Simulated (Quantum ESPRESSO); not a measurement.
**TaF3: zone-centre phonons under several settings**

```
Ta F
1.0
     3.90120    0.00000    0.00000
     0.00000    3.90120    0.00000
     0.00000    0.00000    3.90120
Ta F
1 3
Cartesian
  0.0000 0.0000 0.0000
  0.0000 0.0000 1.9506
  0.0000 1.9506 0.0000
  1.9506 0.0000 0.0000
```

All runs used Quantum ESPRESSO 7.5; k mesh 7 × 7 × 7; relaxed cell; no spin polarisation; cutoff 762 eV.

```csv
level,potentials,occupations,volume (Å³/atom),lowest optical mode without the field (cm⁻¹),highest optical mode without the field (cm⁻¹)
PBEsol,GBRV 1.5 PBEsol,"gaussian, width 0.272 eV",16.96,228,553
PBE,GBRV 1.5 PBE,"cold, width 0.136 eV",?,?,?
```

Problem. What stands in the row left open?

Solution. Volume 17.54 Å³/atom; lowest optical mode without the field 224 cm⁻¹; highest optical mode without the field 523 cm⁻¹.

Caveats: the mesh is thin for the phonons of a metal; the volume moved by over 15 % at a fixed basis, so the end points are rough (some runs).

For the row left open. Caveat: the mesh is thin for the phonons of a metal; the volume moved by over 15 % at a fixed basis, so the end points are rough.

Wall times: PBEsol phonon run, 17 min; PBE phonon run, 17 min. They ran on one thread of Arm Neoverse V2. Each time covers all that its run computed. The hosts were shared with other jobs.
